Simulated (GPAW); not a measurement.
A run of GPAW 26.7.0:

The input run.py:

```python
from ase import Atoms
from ase.calculators.mixing import SumCalculator
from ase.filters import FrechetCellFilter
from ase.io import write
from ase.optimize import BFGS
from dftd4.ase import DFTD4
from gpaw import GPAW, PW, setup_paths

setup_paths.insert(0, '.')

atoms = Atoms(['Ti', 'Ti', 'P', 'P'],
              cell=[[4.2339101657, 0.0, 0.0],
                    [-2.1169550828, 3.6666737608, 0.0],
                    [0.0, 0.0, 4.870924]],
              scaled_positions=[[0.3333333333, 0.6666666667, 0.25],
                                [0.6666666667, 0.3333333333, 0.75],
                                [0.6666666667, 0.3333333333, 0.25],
                                [0.3333333333, 0.6666666667, 0.75]],
              pbc=True)

calc = GPAW(mode=PW(600),
            xc='PBEsol',
            kpts={'size': (5, 5, 4), 'gamma': True},
            occupations={'name': 'fermi-dirac', 'width': 0.05},
            nbands=33,
            convergence={'density': 1e-05, 'forces': 0.0001},
            maxiter=150,
            txt='gpaw.txt')
atoms.calc = SumCalculator([calc, DFTD4(method='pbesol')])
opt = BFGS(FrechetCellFilter(atoms), trajectory='relax.traj', logfile='-')
done = opt.run(fmax=0.02, steps=60)
calc.write('gs.gpw')
write('result.traj', atoms)
print('Converged:', done)
print('Cell:', atoms.cell.cellpar().round(4))
print('Volume:', round(atoms.get_volume(), 4))
print(atoms.get_scaled_positions().round(5))
```

Potentials or basis: PAW data sets generated in the run's folder for this functional, pw.

Command:

```sh
$ gpaw-setup -f PBEsol P Ti
$ OMP_NUM_THREADS=1 python run.py
```

Hardware: 1 thread of Arm Neoverse V1 (shared host).

Estimate the wall time of this run.

Run time: 2.4 min on 1 thread of Arm Neoverse V1, on a shared host, peak memory 0.26 GiB. Counts: scf iterations 54, plane waves 2545, bands 33, k points 17, ion steps 6.
